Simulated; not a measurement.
CaCN2 (started from an entry of an open crystallographic database), relaxed with r2SCAN+rVV10. Space group R-3m (No. 166), trigonal; conventional cell a = 3.660 Å, c = 14.795 Å, 14.30 Å³ an atom. Ca has 6 N at 2.45 Å; C has 2 N at 1.23 Å; N has 1 C at 1.23 Å and 3 Ca at 2.45 Å.

```
CELL_PARAMETERS angstrom
1.82999 1.05655 4.93174
-1.82999 1.05655 4.93174
0.00000 -2.11309 4.93174
ATOMIC_POSITIONS crystal
Ca 0.00000 0.00000 0.00000
C 0.50000 0.50000 0.50000
N 0.58297 0.58297 0.58297
N 0.41703 0.41703 0.41703
```

The questions ask for values computed with an electronic-structure code on this geometry. No spin polarisation and no zero-point or thermal motion.

(1) What gap does PBE give, and where are the band edges?

(2) Estimate the gap with HSE06 on 6×6×6.

(3) What does LC-ωPBE give for the gap (6×6×6 mesh)?

(4) What does G0W0@PBE with 423 empty bands, a screening cutoff of 220 eV and a 4×4×4 mesh give?

(5) How strongly does the crystal screen a field with clamped ions (r2SCAN)?

(6) What fraction of exact exchange does the dielectric-dependent hybrid take (1/ε∞ of PBE, averaged over directions)?

Results:

(1) The PBE gap is indirect, 3.69 eV (T to Γ), below the direct gap of 4.34 eV at L.

(2) HSE06 gives an indirect gap of 4.86 eV, from T to Γ; the least direct gap is 5.68 eV at T. The gap differs by +1.17 eV from PBE's.

(3) With LC-ωPBE the valence top lies at T and the conduction bottom at Γ, 10.13 eV higher; the smallest vertical gap, at T, is 10.84 eV. The gap differs by +6.44 eV from PBE's.

(4) 5.54 eV (the shift on the mesh added to PBE's least gap). The quasiparticle gap on this mesh is 5.54 eV (T to Γ), against 3.69 eV from PBE: +1.85 eV. Renormalisation factors Z lie between 0.77 and 0.84. No extrapolation in bands, cutoff or mesh was made for G0W0.

(5) The electronic dielectric tensor ε∞ is 2.64 along x and y, 4.39 along z. Born charges, averaged over directions: Ca +2.52, C +1.43, N -1.97 e.

(6) 0.294.

Cost: 9 timed runs behind this (inputs of 4 atoms) took 3.2 s to 4.2 min of wall time each (median 55 s), on 2 threads of Arm Neoverse V1. Of these: PBE band structure, 3.2 s; r2SCAN+rVV10 relaxation, 36 s; LC-wPBE single point, 55 s; HSE06 single point, 1.9 min. Launch command: `dft run input.yaml --threads 2 --pin off --max-ram 2211MiB --backend cpu --events-out ev --progress --plain --runs-dir out`. Each time covers all that its run computed. The hosts were shared, and the program was a development build.
